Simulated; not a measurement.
Stress against strain in InSb

```
CELL_PARAMETERS angstrom
5.35700 0.00000 0.00000
0.00000 5.71200 0.00000
0.00000 0.00000 3.06300
ATOMIC_POSITIONS crystal
In 0.00000 0.00000 0.00000
In 0.50000 0.50000 0.00000
Sb 0.50000 0.00000 0.83500
Sb 0.00000 0.50000 0.16500
```

Atoms are numbered in the order listed.

The geometry is COD entry 1525500, unchecked; take it as a test cell.

No spin–orbit coupling, which matters for the heavy atoms here.

Method: DFT, LDA, all-electron LAPW, scalar-relativistic.

The runs use a Γ-centred 6×6×11 k mesh, Fermi–Dirac smearing of 0.08 eV, basis error target 1 meV/atom, no spin polarisation.

The strain is applied along the Cartesian axes of the cell as listed (the other components stay zero). Fractional coordinates are held (clamped ions).

σ is the change of stress from the unstrained cell, whose pressure is 11.57 GPa (positive in compression); in σ tension is positive, so slopes are stress–strain coefficients at that pressure. In a metal the k mesh adds noise.

Only quantities that a quadratic follows smoothly over the whole series are listed; rougher ones are left out.

```tsv
εxx = εyy	σzz (GPa)	σxx (GPa)
-0.0300	-4.08	-13.19
-0.0200	-2.52	-8.43
-0.0100	-1.12	-4.06
0.0000	0.00	0.00
0.0100	0.89	3.74
0.0300	2.20	10.21
```

Fit the series and read off the stiffness at zero strain.

Least-squares fits y = p0 + p1 x + p2 x² to the rows give σzz (GPa): p1 = 104, p2 = -1000; σxx (GPa): p1 = 390, p2 = -1700. So C13 + C23 = 104 GPa and C11 + C12 = 390 GPa, for these axes.

One run, at εxx = εyy = 0.0200, is withheld. Predict its row.

The fits give 1.66, 7.14; the run gave 1.64, 7.11.

Time and hardware: 7 timed runs behind this (inputs of 4 atoms) took 1.9 to 3.2 min of wall time each (median 2.2 min), on one thread of Arm Neoverse V2. Launch command: `dft run input.yaml --threads 1 --pin off --max-ram 6144MiB --backend cpu --events-out ev --progress --plain --runs-dir out`. The hosts were shared, so the times are rough. The program was a development build.
